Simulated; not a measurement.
**WF6 with a defect (S on an F site): a single-point run**

Aim: the field gradients at the nuclei of WF6 with a defect (S on an F site), from a sound single-point run.

Method: DFT, PBE, plane-wave PAW, default files, scalar-relativistic.

### Step 1. Starting point

It takes space group P1 (No. 1, triclinic). Conventional cell: a = 9.876 Å, b = 9.876 Å, c = 10.616 Å, α = 103.58°, β = 103.58°, γ = 119.67°. W (site symmetry 1) is surrounded by 6 F at 1.85 Å. W (site symmetry 1) has 1 S at 1.85 Å and 5 F at 1.85 Å as nearest neighbours. Only part of the 56 independent sites is listed.

The input asks for a charge of -1 e on the cell.

Coordinates:

```xyz
56
Lattice="0.0000 8.5387 4.9624 9.3851 0.0000 4.9624 9.3851 8.5387 0.0000" Properties=species:S:1:pos:R:3 pbc="T T T"
W     3.4925    6.4040    2.8931
W    12.8777   14.9428    7.8555
W    10.5852    2.1347    5.3743
W    10.5852   10.6734    5.3743
W     5.8926    2.1347    2.0693
W    15.2777   10.6734    7.0317
W     8.1851    6.4040    4.5505
W     8.1851   14.9428    4.5505
S     6.9531    3.4443    2.8323
F    16.3382   11.9830    7.7948
F     7.1246   13.6331    5.3135
F     7.1246    5.0944    5.3135
F    11.8172    7.7137    7.0925
F    11.8172    7.7137    2.1301
F    11.6457    9.3638    4.6113
F     2.2605    9.3638    4.6113
F     9.2702   14.9428    6.0503
F     9.2702    6.4040    6.0503
F     4.8075    2.1347    3.5691
F    14.1926   10.6734    8.5315
F     9.5001   10.6734    3.8745
F     9.5001    2.1347    3.8745
F     4.5776    6.4040    1.3933
F    13.9628   14.9428    6.3557
F     7.0973    6.4040    3.0489
F    16.4824   14.9428    8.0113
F     6.9804   10.6734    5.5301
F    16.3655   10.6734    5.5301
F     2.2878    2.1347    1.9135
F    11.6730   10.6734    6.8759
F     2.4047    6.4040    4.3947
F    11.7899    6.4040    4.3947
F     9.2496    7.7082    3.7780
F     9.2496    7.7082    8.7404
F     4.8281    9.3693    6.2592
F    14.2132    9.3693    6.2592
F     9.5206    3.4388    6.1468
F     9.5206   11.9775    6.1468
F     4.5571    5.0999    3.6656
F    13.9422   13.6386    8.6280
F     9.5206    9.3693    1.1844
F     9.5206    9.3693    6.1468
F     4.5571    7.7082    3.6656
F    13.9422    7.7082    3.6656
F     9.2496    5.0999    3.7780
F     9.2496   13.6386    3.7780
F     4.8281    3.4388    1.2968
F    14.2132   11.9775    6.2592
F    16.5097    7.7137    5.3135
F     7.1246    7.7137    5.3135
F     6.9531    9.3638    7.7948
F     6.9531    9.3638    2.8323
F    11.6457   11.9830    4.6113
F    11.6457    3.4443    4.6113
F     2.4320    5.0944    2.1301
F    11.8172   13.6331    7.0925
```

### Step 2. Running it

File input.yaml:

```yaml
crystal:
  lattice:
    - [0.0, 8.53872035, 4.96240744]
    - [9.38513328, 0.0, 4.96240744]
    - [9.38513328, 8.53872035, 0.0]
  atoms:
    - { symbol: W, position: [0.48043833, 0.10257122, 0.26956167] }
    - { symbol: W, position: [0.98043833, 0.60257122, 0.76956167] }
    - { symbol: W, position: [0.10257122, 0.98043833, 0.14742878] }
    - { symbol: W, position: [0.60257122, 0.48043833, 0.64742878] }
    - { symbol: W, position: [0.01956167, 0.39742878, 0.23043833] }
    - { symbol: W, position: [0.51956167, 0.89742878, 0.73043833] }
    - { symbol: W, position: [0.39742878, 0.51956167, 0.35257122] }
    - { symbol: W, position: [0.89742878, 0.01956167, 0.85257122] }
    - { symbol: S, position: [0.11663523, 0.45412482, 0.28673993] }
    - { symbol: F, position: [0.61663523, 0.95412482, 0.78673993] }
    - { symbol: F, position: [0.95412482, 0.11663523, 0.64250002] }
    - { symbol: F, position: [0.45412482, 0.61663523, 0.14250002] }
    - { symbol: F, position: [0.53673993, 0.89250002, 0.36663523] }
    - { symbol: F, position: [0.03673993, 0.39250002, 0.86663523] }
    - { symbol: F, position: [0.39250002, 0.53673993, 0.70412482] }
    - { symbol: F, position: [0.89250002, 0.03673993, 0.20412482] }
    - { symbol: F, position: [0.99073507, 0.22849014, 0.75926493] }
    - { symbol: F, position: [0.49073507, 0.72849014, 0.25926493] }
    - { symbol: F, position: [0.22849014, 0.49073507, 0.02150986] }
    - { symbol: F, position: [0.72849014, 0.99073507, 0.52150986] }
    - { symbol: F, position: [0.50926493, 0.27150986, 0.74073507] }
    - { symbol: F, position: [0.00926493, 0.77150986, 0.24073507] }
    - { symbol: F, position: [0.27150986, 0.00926493, 0.47849014] }
    - { symbol: F, position: [0.77150986, 0.50926493, 0.97849014] }
    - { symbol: F, position: [0.304088335, 0.310316605, 0.445911665] }
    - { symbol: F, position: [0.804088335, 0.810316605, 0.945911665] }
    - { symbol: F, position: [0.810316605, 0.304088335, 0.439683395] }
    - { symbol: F, position: [0.310316605, 0.804088335, 0.939683395] }
    - { symbol: F, position: [0.195911665, 0.189683395, 0.054088335] }
    - { symbol: F, position: [0.695911665, 0.689683395, 0.554088335] }
    - { symbol: F, position: [0.689683395, 0.195911665, 0.060316605] }
    - { symbol: F, position: [0.189683395, 0.695911665, 0.560316605] }
    - { symbol: F, position: [0.33924531, 0.42207821, 0.56348476] }
    - { symbol: F, position: [0.83924531, 0.92207821, 0.06348476] }
    - { symbol: F, position: [0.92207821, 0.33924531, 0.17519172] }
    - { symbol: F, position: [0.42207821, 0.83924531, 0.67519172] }
    - { symbol: F, position: [0.31348476, 0.92519172, 0.08924531] }
    - { symbol: F, position: [0.81348476, 0.42519172, 0.58924531] }
    - { symbol: F, position: [0.42519172, 0.31348476, 0.17207821] }
    - { symbol: F, position: [0.92519172, 0.81348476, 0.67207821] }
    - { symbol: F, position: [0.16075469, 0.07792179, 0.93651524] }
    - { symbol: F, position: [0.66075469, 0.57792179, 0.43651524] }
    - { symbol: F, position: [0.57792179, 0.16075469, 0.32480828] }
    - { symbol: F, position: [0.07792179, 0.66075469, 0.82480828] }
    - { symbol: F, position: [0.18651524, 0.57480828, 0.41075469] }
    - { symbol: F, position: [0.68651524, 0.07480828, 0.91075469] }
    - { symbol: F, position: [0.07480828, 0.18651524, 0.32792179] }
    - { symbol: F, position: [0.57480828, 0.68651524, 0.82792179] }
    - { symbol: F, position: [0.10749998, 0.96326007, 0.79587518] }
    - { symbol: F, position: [0.60749998, 0.46326007, 0.29587518] }
    - { symbol: F, position: [0.96326007, 0.60749998, 0.13336477] }
    - { symbol: F, position: [0.46326007, 0.10749998, 0.63336477] }
    - { symbol: F, position: [0.54587518, 0.38336477, 0.85749998] }
    - { symbol: F, position: [0.04587518, 0.88336477, 0.35749998] }
    - { symbol: F, position: [0.38336477, 0.04587518, 0.21326007] }
    - { symbol: F, position: [0.88336477, 0.54587518, 0.71326007] }
total_charge: -1
kpoints:
  mp_grid: { grid: [3, 3, 3] }
scf:
  occupations: { method: fixed }
  max_iter: 100
hamiltonian:
  xc: pbe
  pseudopotentials: { kind: paw }
output:
  forces: true
  stress: true
  populations: true
  efg: { quadrupole_moments_barn: { S: -0.0694 }, contact_densities: true }
```

Launch:

```console
> dft run input.yaml --threads 4 --pin off --max-ram 8192MiB --backend cpu --events-out ev --progress --plain --runs-dir out
```

What it wrote:

```text
Warning: RAYON_NUM_THREADS=4 ignored (pool sized by the plan → 4); use --threads N
W: output.efg is read without spin–orbit coupling, which moves field gradients at and beside such atoms by some per cent and up to a factor of two; PAW files take it under magnetization.noncollinear and magnetization.spin_orbit
Engine: dft, aarch64-unknown-linux-gnu
Pseudopotentials: kind: paw
Pseudopotential: W, paw, valence charge 14, recommended cutoff 420 eV (normal), W.paw
Pseudopotential: S, paw, valence charge 6, recommended cutoff 420 eV (normal), S.paw
Pseudopotential: F, paw, valence charge 7, recommended cutoff 420 eV (normal), F.paw
Functional definition: PBE
  parameter kappa = 0.804
  parameter beta = 0.06672455060314922
  exchange = pbe_x(kappa = kappa, mu = beta*pi^2/3)
  correlation = pbe_c(beta = beta)
Crystal: 56 atoms, lattice volume = 795.345 Å³
Basis set: ecut = 420 eV, 15615 PW (Γ), exchange–correlation on 144×144×180 points (8 copies of the dense FFT grid, shifted against one another)
Bands: 280, of which v1, the nominal top of the filled ones, is band 224 counted from 1 (223 counted from 0)
Symmetry: 1 space group operations
Space group: P1 (ITA 1), of the structure as read, at distance tolerance 9.3e-5 Å
k-points: 14 of 27 (time reversal used)
Non-local potential: W, projectors of the file, l = 0: 3, l = 1: 2, l = 2: 2, l = 3: 1
Non-local potential: S, projectors of the file, l = 0: 2, l = 1: 2, l = 2: 2
Non-local potential: F, projectors of the file, l = 0: 2, l = 1: 2, l = 2: 1
PAW form: soft (Blöchl's): semilocal exchange-correlation on the pseudo side does not see the compensation charge
PAW one-centre angular grid: W, 590 points (default); XC on 64 Gauss nodes
PAW one-centre angular grid: S, 110 points (default); XC on 64 Gauss nodes
PAW one-centre angular grid: F, 110 points (default); XC on 64 Gauss nodes
Initial density: superposition of atomic densities (neutral atoms scaled as one to the charged cell's electrons: chi_scale 0, normalization atom), corrected by the library's trained network
Initial wavefunctions: pseudopotential atomic-orbital guess
Functional: x = pbe(κ = 0.804, μ = 0.2195149727645171), c = pbe(β = 0.06672455060314922)
SCF iter   1: F=—  HF=-121983.827758 eV  |F-HF|=—  |Δ(HF+E_count)|=         —  Δρ=1.19e-2  dr2=2.52e0  ethr=1.77e-3  ⟨swp⟩=5.1  Hψ=13435  notcnv=0  defer=492
preconditioner: auto → Resta (q_TF=auto, 2.479 Å⁻¹)  ε∞=4.0  [insulator: Δε(μ)=2.926 eV  Ē_g=14.955 eV  n_scr=194 (ndim 8)  ℏωp=25.8 eV  f_vac=0.207  ε∞_Penn≈4.0]
SCF iter   2: F=—  HF=-121983.117185 eV  |F-HF|=—  |Δ(HF+E_count)|=   7.11e-1  Δρ=4.44e-3  dr2=7.44e-1  ethr=5.62e-4  ⟨swp⟩=2.0  Hψ=6706  notcnv=0  defer=634
SCF iter   3: F=—  HF=-121982.876804 eV  |F-HF|=—  |Δ(HF+E_count)|=   2.40e-1  Δρ=3.41e-3  dr2=2.24e-1  ethr=1.66e-4  ⟨swp⟩=2.0  Hψ=6580  notcnv=0  defer=742
[... 6 lines left out ...]
SCF iter  10: F=—  HF=-121982.797212 eV  |F-HF|=—  |Δ(HF+E_count)|=   2.19e-7  Δρ=1.86e-5  dr2=2.66e-6  ethr=1.79e-9  ⟨swp⟩=2.0  Hψ=5530  notcnv=0  defer=490
SCF iter  11: F=—  HF=-121982.797212 eV  |F-HF|=—  |Δ(HF+E_count)|=   1.81e-7  Δρ=5.60e-6  dr2=3.58e-7  ethr=5.94e-10  ⟨swp⟩=2.0  Hψ=5530  notcnv=0  defer=490
SCF iter  12: F=-121982.797212 eV  HF=-121982.797212 eV  |F-HF|=3.68e-8  |Δ(HF+E_count)|=   2.31e-8  Δρ=2.60e-6  dr2=8.27e-8  ethr=2.23e-11  ⟨swp⟩=12.9  Hψ=18914  notcnv=0
SCF 1 converged in 12 iterations: F = -121982.797212 eV  dr2 = 8.27e-8
SCF converged after 12 iterations
Free energy (F): -121982.797212 eV
Harris-Foulkes:  -121982.797212 eV  (|F-HF|=3.68e-8)
Internal energy: -121982.797212 eV  (E = F + TS)
E sigma→0 (E₀):  -121982.797212 eV
Fermi energy:    3.884667 eV
--- Per-component energies (eV) ---
  E_band       = -5297.701100
  E_kinetic    = 13350.094782
  E_local      = -43986.371399  (includes V_loc(G=0)·N_el)
  E_nonlocal   = 3447.144969
  E_hartree    = 16367.677176
  E_xc         = -5954.151657
  E_vxc        = -6763.624160  (∫ρ·V_xc dr)
  E_paw        = -78502.938767  (= ΣΔE_a)
  E_vpaw       = -4080.385657  (= ΣTr[D̂ρ^β])
[... 141 lines left out ...]
            electrostatic potential = -734.741094 V   contact ρ = 3129.408609 e/Å³
  atom  37  F  V_zz =    +4.765326   η = 0.0645   by run symmetry: allowed
            electrostatic potential = -734.597619 V   contact ρ = 3129.353106 e/Å³
  atom  38  F  V_zz =    +4.675374   η = 0.0955   by run symmetry: allowed
            electrostatic potential = -734.648620 V   contact ρ = 3129.609335 e/Å³
  atom  39  F  V_zz =    +4.545014   η = 0.1089   by run symmetry: allowed
            electrostatic potential = -734.685238 V   contact ρ = 3129.805831 e/Å³
  atom  40  F  V_zz =    +4.604834   η = 0.0513   by run symmetry: allowed
            electrostatic potential = -734.623304 V   contact ρ = 3129.539335 e/Å³
  atom  41  F  V_zz =    +4.777503   η = 0.0562   by run symmetry: allowed
            electrostatic potential = -734.597725 V   contact ρ = 3129.360101 e/Å³
  atom  42  F  V_zz =    +4.663803   η = 0.1235   by run symmetry: allowed
            electrostatic potential = -734.687901 V   contact ρ = 3129.597580 e/Å³
  atom  43  F  V_zz =    +4.555452   η = 0.0422   by run symmetry: allowed
            electrostatic potential = -734.626008 V   contact ρ = 3129.586109 e/Å³
  atom  44  F  V_zz =    +4.559656   η = 0.0593   by run symmetry: allowed
            electrostatic potential = -734.728941 V   contact ρ = 3129.791429 e/Å³
  atom  45  F  V_zz =    +4.517031   η = 0.0348   by run symmetry: allowed
            electrostatic potential = -734.610854 V   contact ρ = 3129.590218 e/Å³
  atom  46  F  V_zz =    +4.739045   η = 0.0641   by run symmetry: allowed
            electrostatic potential = -734.554474 V   contact ρ = 3129.368654 e/Å³
  atom  47  F  V_zz =    -6.674812   η = 0.8508   by run symmetry: allowed
            electrostatic potential = -737.158450 V   contact ρ = 3128.031360 e/Å³
  atom  48  F  V_zz =    +4.830567   η = 0.0728   by run symmetry: allowed
            electrostatic potential = -734.740517 V   contact ρ = 3129.392920 e/Å³
  atom  49  F  V_zz =    +4.742465   η = 0.0791   by run symmetry: allowed
            electrostatic potential = -734.604180 V   contact ρ = 3129.529887 e/Å³
  atom  50  F  V_zz =    +4.306613   η = 0.0151   by run symmetry: allowed
            electrostatic potential = -734.747390 V   contact ρ = 3129.865789 e/Å³
  atom  51  F  V_zz =    -6.650048   η = 0.8628   by run symmetry: allowed
            electrostatic potential = -737.148057 V   contact ρ = 3128.056586 e/Å³
  atom  52  F  V_zz =    +4.835157   η = 0.1186   by run symmetry: allowed
            electrostatic potential = -734.734319 V   contact ρ = 3129.433206 e/Å³
  atom  53  F  V_zz =    +4.684410   η = 0.0867   by run symmetry: allowed
            electrostatic potential = -734.615287 V   contact ρ = 3129.491302 e/Å³
  atom  54  F  V_zz =    +4.779098   η = 0.0776   by run symmetry: allowed
            electrostatic potential = -734.625006 V   contact ρ = 3129.483394 e/Å³
  atom  55  F  V_zz =    +4.712125   η = 0.0482   by run symmetry: allowed
            electrostatic potential = -734.584765 V   contact ρ = 3129.480714 e/Å³
  atom  56  F  V_zz =    +4.652816   η = 0.0235   by run symmetry: allowed
            electrostatic potential = -734.535712 V   contact ρ = 3129.375381 e/Å³
--- Band table (eV; the first three rows and the last of 14) ---
[... 4 lines left out ...]
--- Löwdin populations: 56 sites ---
  site symbol       q [e]
     0      W     11.7375
     1      W     11.7347
     2      W     11.7382
     3      W     11.7359
     4      W     12.2834
     5      W     11.7362
     6      W     11.7459
     7      W     11.7384
     8      S      6.0207
     9      F      7.3421
    10      F      7.3201
    11      F      7.3364
    12      F      7.3469
    13      F      7.3364
    14      F      7.3368
    15      F      7.3366
    16      F      7.3495
    17      F      7.3494
    18      F      7.4527
    19      F      7.3258
    20      F      7.3401
    21      F      7.3357
    22      F      7.3383
    23      F      7.3355
    24      F      7.3474
    25      F      7.3449
    26      F      7.4601
    27      F      7.3392
    28      F      7.3296
    29      F      7.3543
    30      F      7.3566
    31      F      7.3567
    32      F      7.3505
    33      F      7.3441
    34      F      7.4941
    35      F      7.3455
    36      F      7.3511
    37      F      7.3368
    38      F      7.3246
    39      F      7.3387
    40      F      7.3500
    41      F      7.3331
    42      F      7.3360
    43      F      7.3204
    44      F      7.3451
    45      F      7.3497
    46      F      7.4549
    47      F      7.3470
    48      F      7.3342
    49      F      7.3158
    50      F      7.4508
    51      F      7.3412
    52      F      7.3384
    53      F      7.3376
    54      F      7.3382
    55      F      7.3479
  spilling = 0.004313 (of n_electrons = 448.000000)
```

Wall time 4.1 min (4 threads of Arm Neoverse V1, shared host); peak memory 5.3 GiB.

### Step 3. A second look at the input

The run converged and reported no error, with warnings (gradients without spin orbit). It gives a largest force of 17.4 eV/Å, which is large; a structure far from rest gives such values too, whatever the setting.

Fixed occupations are right only where a gap separates filled from empty bands at every k-point. This system has one (0.96 eV on the mesh), so they are sound here.

The occupations need no remedy; a run with other occupations serves as a check.

### Step 4. A check with that setting changed

Besides the cure, the input differs in scf.max_iter.

Edit input.yaml of step 2 so:

```diff
@@ -66,4 +66,3 @@
 scf:
-  occupations: { method: fixed }
-  max_iter: 100
+  occupations: { method: fermi_dirac, width: 0.01 }
 hamiltonian:
```

Launch:

```console
> dft run input.yaml --threads 4 --pin off --max-ram 8192MiB --backend cpu --events-out ev --progress --plain --runs-dir out
```

From the output:

```text
[...]
Basis set: ecut = 420 eV, 15615 PW (Γ), exchange–correlation on 144×144×180 points (8 copies of the dense FFT grid, shifted against one another)
[...]
k-points: 14 of 27 (time reversal used)
[...]
SCF iter   1: F=—  HF=-121983.827475 eV  |F-HF|=—  |Δ(HF+E_count)|=         —  Δρ=1.19e-2  dr2=2.53e0  ethr=1.77e-3  ⟨swp⟩=7.1  Hψ=14464  notcnv=0  defer=180
preconditioner: auto → Resta (q_TF=auto, 2.479 Å⁻¹)  ε∞=4.0  [insulator: Δε(μ)=2.926 eV  Ē_g=14.953 eV  σ=0.010 eV  W_gap=1.00  n_scr=194 (ndim 8)  ℏωp=25.8 eV  f_vac=0.207  D(μ)=0.00/eV (n_scr^D=0)  ε∞_Penn≈4.0]
SCF iter   2: F=—  HF=-121983.117844 eV  |F-HF|=—  |Δ(HF+E_count)|=   7.10e-1  Δρ=4.46e-3  dr2=7.47e-1  ethr=5.64e-4  ⟨swp⟩=3.0  Hψ=6902  notcnv=0  defer=448
[...]
SCF iter  11: F=—  HF=-121982.797212 eV  |F-HF|=—  |Δ(HF+E_count)|=   2.24e-7  Δρ=5.94e-6  dr2=3.94e-7  ethr=6.32e-10  ⟨swp⟩=2.0  Hψ=5530  notcnv=0  defer=490
SCF iter  12: F=-121982.797212 eV  HF=-121982.797212 eV  |F-HF|=3.58e-8  |Δ(HF+E_count)|=   2.56e-8  Δρ=2.58e-6  dr2=8.26e-8  ethr=2.23e-11  ⟨swp⟩=12.9  Hψ=18146  notcnv=0
[...]
SCF converged after 12 iterations
Free energy (F): -121982.797212 eV
[...]
E sigma→0 (E₀):  -121982.797212 eV
Fermi energy:    4.366760 eV
[...]
  P = ⅓ Tr σ = 6.4325 GPa (64.325 kbar)
[...]
```

It took 3.9 min on 4 threads of Arm Neoverse V1, shared host; peak memory 5.3 GiB.

Site by site (atoms counted from 1): 11 of 56, those nearest the defect, the farthest of each element and the two largest gradients.

```csv
site,atoms,distance from the defect (Å),V_zz (10²¹ V/m²),η,C_Q (MHz)
S,9,0.00,-15.79,0.00,26.5 (³³S)
W5,5,1.85,-57.5,0.02,–
F27,27,2.62,-6.71,0.88,–
F51,51,2.62,-6.65,0.86,–
F19,19,2.62,-6.73,0.86,–
F47,47,2.62,-6.67,0.85,–
F25,25,2.97,4.82,0.07,–
F11,11,2.98,4.25,0.07,–
F12,12,2.98,4.63,0.07,–
F13,13,6.26,4.67,0.02,–
W2,2,6.57,1.28,0.65,–
```

C_Q = eQV_zz/h, which is 24.18 MHz for Q = 1 b and V_zz = 10²¹ V/m²; η = (V_xx − V_yy)/V_zz. Nuclear quadrupole moments: year-2017 set (Pyykkö). A dash under C_Q marks elements without a common quadrupolar isotope.

```csv
run,ending,energy change,pressure (GPa),gap (eV),force (eV/Å),cycles,time
first try,converged,0.0 meV/atom (σ→0),6.4,0.96,17.41,12,4.1 min
second try,converged,0,6.4,0.96,17.41,12,3.9 min
```

### Step 5. Summary of results

| quantity | value |
| --- | --- |
| first try | converged, 12 SCF cycles |
| setting under test | occupations.method fixed, width left out |
| second try | converged, 12 SCF cycles |
| energy (zero set by the potentials) | -121982.7972 eV |
| pressure | 6.43 GPa |
| gap on the mesh | 0.96 eV |
| largest force | 17.413 eV/Å |
| largest V_zz in size | 57.5 × 10²¹ V/m² at W5 |

What this shows: Both runs end at the same energy: the doubtful setting did not spoil the result here. The largest force in the second run is 17.413 eV/Å, so the atoms are not at their relaxed places.

These are semilocal Kohn-Sham gaps, which aren't the measured quantity. Such gaps usually fall short of the measured ones.
